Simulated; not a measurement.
# CuF2 under changes of volume

One of the cells (27.714 Å³/atom); the others are scaled copies at fixed shape and fractional positions:

```
CELL_PARAMETERS angstrom
-1.86640 1.86640 5.96693
1.86640 -1.86640 5.96693
1.86640 1.86640 -5.96693
ATOMIC_POSITIONS crystal
Cu 0.00000 0.00000 0.00000
F 0.00000 0.50000 0.50000
F 0.50000 0.00000 0.50000
```

The cell comes from a database or a generator and needn't be the stable form of this composition.

```yaml
Program: an electronic-structure code
Functional: LDA
Potentials_or_basis: all-electron LAPW, scalar-relativistic
Cutoff: 459 eV (chosen from the basis error)
Basis_error_allowed: 0.002 eV/atom
k_mesh: 10 × 10 × 10
Occupations: fermi-dirac, width 0.05 eV
Spin: no spin polarisation
```

| volume (Å³/atom) | energy over the lowest point (meV/atom) | pressure (GPa) |
| --- | --- | --- |
| 26.051 | 0.00 | -0.6 |
| 26.605 | ? | ? |
| 27.160 | 11.02 | -2.5 |
| 27.714 | 21.11 | -3.3 |
| 28.268 | 33.80 | -4.0 |
| 28.823 | 48.77 | -4.6 |
| 29.377 | 65.75 | -5.2 |

What does the run at 26.605 Å³/atom give?

Energy over the lowest point 3.85 meV/atom; pressure -1.6 GPa.

Worked out: A Birch-Murnaghan fit of order 3 (a polynomial in V^(-2/3)) to the other rows has its minimum at 25.76 Å³/atom, just outside them, with B0 = V·E''(V) = 54 GPa and B' = 4.8 at fixed shape and positions, which overstates the stiffness. It gives 3.84 meV/atom at 26.605 Å³/atom, against the run's 3.85, and -dE/dV = -1.6 GPa, against -1.6.

Energies are extrapolated to zero smearing.

Caveats: an odd number of electrons without spin polarisation forces a metal; a magnetic or distorted state may lie lower; the run has no spin polarisation.

Cost: 7 timed runs behind this (LDA single point; inputs of 3 atoms) took 39 s of wall time each, on 2 threads of Arm Neoverse V2. Launch command: `dft run input.yaml --threads 2 --pin off --max-ram 8192MiB --backend cpu --events-out ev --progress --plain --runs-dir out`. The hosts were shared, so the times are rough. The program was a development build.
